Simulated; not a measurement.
# ZrIr: pressure against volume, fitted

```xyz
2
Lattice="3.3180 0.0000 0.0000 0.0000 3.3180 0.0000 0.0000 0.0000 3.3180" Properties=species:S:1:pos:R:3 pbc="T T T"
Zr    1.6590    1.6590    1.6590
Ir    0.0000    0.0000    0.0000
```

Atom numbers follow the list: Zr1, Ir2.

The geometry is COD entry 1523583, unchecked; take it as a test cell.

Spin polarisation is left out, and whether a magnetic state lies lower isn't shown here.

No spin–orbit coupling, which matters for the heavy atoms here.

All numbers below come from DFT, PBEsol, all-electron LAPW, scalar-relativistic.

Sampling and basis: a Γ-centred 10×10×10 k mesh, Fermi–Dirac smearing of 0.05 eV, basis error target 0.25 meV/atom, no spin polarisation.

The cell is scaled evenly. Fractional coordinates are held (clamped ions).

```
V (Å³/atom)  P (GPa)
     17.168     3.45
     17.534    -1.02
     17.899    -5.02
     18.081    -6.86
     18.264    -8.60
     18.447   -10.25
     18.629   -11.80
     18.995   -14.66
```

(1) Fit a third-order Birch–Murnaghan curve to the pressures.

(2) Predict the pressure at the withheld volume, 19.360 Å³/atom.

Answers

(1) P = (3B0/2)(y^(7/2) − y^(5/2))[1 + (3/4)(B0′ − 4)(y − 1)] with y = (V0/V)^(2/3) fits within 0.01 GPa for V0 = 17.446 Å³/atom, B0 = 207.4 GPa and B0′ = 4.35.

(2) There y = 0.9330, so the fit gives -17.22 GPa; the run gave -17.22 GPa.

Run times: 9 timed runs behind this (inputs of 2 atoms) needed 22 to 47 s of wall time each (median 29 s), on one thread of Arm Neoverse V2 or Intel Xeon Platinum 8488C (Sapphire Rapids). Launch command: `dft run input.yaml --threads 1 --pin off --max-ram 3072MiB --backend cpu --events-out ev --progress --plain --runs-dir out`. The hosts were shared, and the program was a development build.
